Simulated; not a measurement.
CrB2:

```
Cr B
1.0
     2.97000    0.00000    0.00000
    -1.48500    2.57210    0.00000
     0.00000    0.00000    3.07000
Cr B
1 2
Direct
  0.00000 0.00000 0.00000
  0.66667 0.33333 0.50000
  0.33333 0.66667 0.50000
```

Below is the output of the program for this cell. Logs are shortened: lines on timing, memory, paths and dates and some standing lists are left out, and cuts for length are marked.

```text
Warning: output.stress: scf.convergence.dr2_threshold = 1e-7 eV (the SCF's general default) is looser than the 3e-10 eV advised for a printed stress (1e-10 eV for each atom of the cell: 3). What an SCF threshold leaves in a stress goes as its square root, and in the free energy as the threshold itself, and one threshold admits the most on a small cell: of the crystals measured, under no hybrid functional and no lock of the moments, on runs that ended without the residual-converged pass, on stresses that held no estimate of that error, the worst erred by over 100 MPa in a component at 1e-7 eV an atom and by under 5 at 1e-10. Set scf.convergence.dr2_threshold to 3e-10 eV or tighter. The threshold is an SCF's pass mark: one that does not reach it within its budget of iterations ends unconverged, or closes short of it on a stop that the run arms, and scf.convergence.dr2_threshold's page says what that costs each kind of run
Warning: output.stress: scf.exx.energy_threshold = 1e-6 eV is looser than the 3e-8 eV advised for a stress under a hybrid functional (1e-8 eV for each atom of the cell: 3). Every SCF of the exchange loop can meet its threshold on dr2 while the loop round them stops early: no threshold on dr2 bounds what that leaves in the stress. Set scf.exx.energy_threshold to 3e-8 eV or tighter. The threshold is the loop's pass mark: a loop that does not reach it within its budget of cycles ends unconverged, and scf.exx.energy_threshold's page has the law
GPUs: using 1 of 1 available (devices: 1).
Engine: dft, x86_64-unknown-linux-gnu
Pseudopotentials: kind: paw
Pseudopotential: Cr, paw, valence charge 14, recommended cutoff 420 eV (normal), Cr.paw
Pseudopotential: B, paw, valence charge 3, recommended cutoff 420 eV (normal), B.paw
Functional definition: PBE0
  parameter a = 0.25
  parameter kappa = 0.804
  parameter beta = 0.06672455060314922
  exchange = (1 - a)*pbe_x(kappa = kappa, mu = beta*pi^2/3) + a*exact_x
  correlation = pbe_c(beta = beta)
device memory: the entry about to start is reckoned to put 0.8 GiB on a device that reports 52.3 GiB free (of which the cap on the GPU budget leaves the run 18.0 GiB)
GPU FFT provider: cuFFT
GPU libraries: cuBLAS 13.8.2, cuFFT 12.4.0, cuSOLVER 12.3.4
Crystal: 3 atoms, lattice volume = 23.452 Å³
Basis set: ecut = 420 eV, 443 PW (Γ), exchange–correlation on 40×40×48 points (8 copies of the dense FFT grid, shifted against one another)
Bands: 16, of which v1, the nominal top of the filled ones, is band 10 counted from 1 (9 counted from 0)
Symmetry: 24 space group operations
Space group: P6/mmm (ITA 191), of the structure as read, at distance tolerance 2.9e-5 Å
Magnetic group: BNS 191.233 (UNI 1463), of the structure as read, at distance tolerance 2.9e-5 Å
k-points: 40 of 384
Non-local potential: Cr, projectors of the file, l = 0: 3, l = 1: 2, l = 2: 3, l = 3: 1
Non-local potential: B, projectors of the file, l = 0: 2, l = 1: 2, l = 2: 1
PAW form: soft (Blöchl's): semilocal exchange-correlation on the pseudo side does not see the compensation charge
[... 285 lines left out ...]
Absolute magnetization: 2.7182 μB (∫|ρ↑−ρ↓|, with the PAW one-centre terms)
Spin contamination: 0.1186 ħ² per cell (⟨S²⟩ above its minimum at these occupations)
Per-site moments (μB) at R_I (Å): [(2.3013391156397645, 0.9493349419585858), (-0.06124072846300525, 0.7073262485354702), (-0.06124072846300526, 0.7073262485354702)]
Free energy (F): -3689.826569 eV
Frozen-core exchange: fock
Harris-Foulkes:  -3689.826569 eV  (|F-HF|=1.14e-11)
Internal energy: -3689.825435 eV  (E = F + TS)
E sigma→0 (E₀):  -3689.826002 eV
Entropy (-TS):   -0.001134 eV (-0.378 meV/atom)
Fermi energy:    16.018436 eV
--- Per-component energies (eV) ---
  E_band       = -189.903417
  E_kinetic    = 446.627977
  E_local      = -1463.283982  (includes V_loc(G=0)·N_el)
  E_nonlocal   = 102.751524
  E_hartree    = 640.259793
  E_xc         = -159.532197
  E_vxc        = -198.914175  (∫ρ·V_xc dr)
  E_exx        = -74.939840  (= α·E_x^exact, valence–valence)
  E_paw        = -1326.138717  (= ΣΔE_a)
  E_vpaw       = -207.724938  (= ΣTr[D̂ρ^β])
  E_aug_tail   = 0.000395  (compensation charges beyond the density's cutoff)
  E_ewald      = -1855.353730
  E_core_change = -0.216658  (= ΣΔE_core)
  E_smearing   = -0.001134  (= −TS)
  E_closure    = -0.000000  (closes the sum)
  Σ components = -3689.826569   (vs F -3689.826569, Δ=4.55e-13)
--- Forces (eV/Å), atoms counted from 1 ---
  atom   1  Cr    -0.00000000     0.00000000     0.00000000
  atom   2  B     -0.00000000    -0.00000000     0.00000000
  atom   3  B     -0.00000000     0.00000000    -0.00000000
  max |Σ_I F_I| component: 2.22e-16 eV/Å
--- Stress (GPa, compression-positive) ---
        4.041730       0.000000      -0.000000
        0.000000       4.041730      -0.000000
       -0.000000      -0.000000       0.830329
  P = ⅓ Tr σ = 2.9713 GPa (29.713 kbar)
--- Band table (eV; the first three rows and the last of 80) ---
  k-point 0 ↑: bands = ["-62.4856", "-32.4675", "-32.2267", "-32.2267", "-0.6135", "10.0483", "10.7888", "10.7888", "12.9583", "15.4986", "15.4986", "18.7444", "18.7444", "22.5704", "22.5704", "25.0120"]
  k-point 1 ↑: bands = ["-62.4840", "-32.4918", "-32.2232", "-32.2232", "-0.1960", "9.2028", "11.1021", "11.1021", "12.6785", "14.8673", "14.8673", "18.1582", "18.1582", "23.7385", "23.7385", "24.8741"]
  k-point 2 ↑: bands = ["-62.4806", "-32.5399", "-32.2163", "-32.2163", "0.8994", "7.0887", "11.9337", "11.9337", "12.8177", "14.0058", "14.0058", "16.7977", "16.7977", "24.6185", "26.0272", "26.0272"]
  k-point 39 ↓: bands = ["-59.2418", "-29.2930", "-28.8051", "-28.7419", "5.0283", "6.1182", "8.5171", "11.1773", "11.6169", "20.7648", "21.5357", "21.5488", "21.8282", "22.6854", "23.8304", "27.4560"]
```

Q: Write the input and the command behind it.

A: Single point with PBE0, collinear spin, ferromagnetic start. The files as run (others can give the same):

input
```
crystal:
  lattice:
    - [2.97, 0.0, 0.0]
    - [-1.485, 2.5720954492, 0.0]
    - [0.0, 0.0, 3.07]
  atoms:
    - { symbol: Cr, position: [0.0, 0.0, 0.0], spin: 3.0 }
    - { symbol: B, position: [0.6666666667, 0.3333333333, 0.5] }
    - { symbol: B, position: [0.3333333333, 0.6666666667, 0.5] }
hamiltonian:
  xc: pbe0
  pseudopotentials: { kind: paw }
magnetization:
  spin_polarized: true
kpoints:
  mp_grid: { grid: [8, 8, 6] }
scf:
  occupations: { method: fermi_dirac, width: 0.05 }
output:
  forces: true
  stress: true
  eigenvalues: true
```

Caveat: the magnetic or orbital state may not be the lowest; a cell with one magnetic atom can't hold antiferromagnetic order, which such compounds often take; the PAW data sets come from PBE, with cores solved anew for the run's functional, which leaves a small shift of forces and pressure; the thresholds are loose for stress.

A run of the PBE0 single point behind this (3 atoms in its input) took 72 s of wall time on one NVIDIA H100 GPU, with 2 threads of AMD EPYC 7R13 (Zen 3). The host was shared, and the program was a development build.
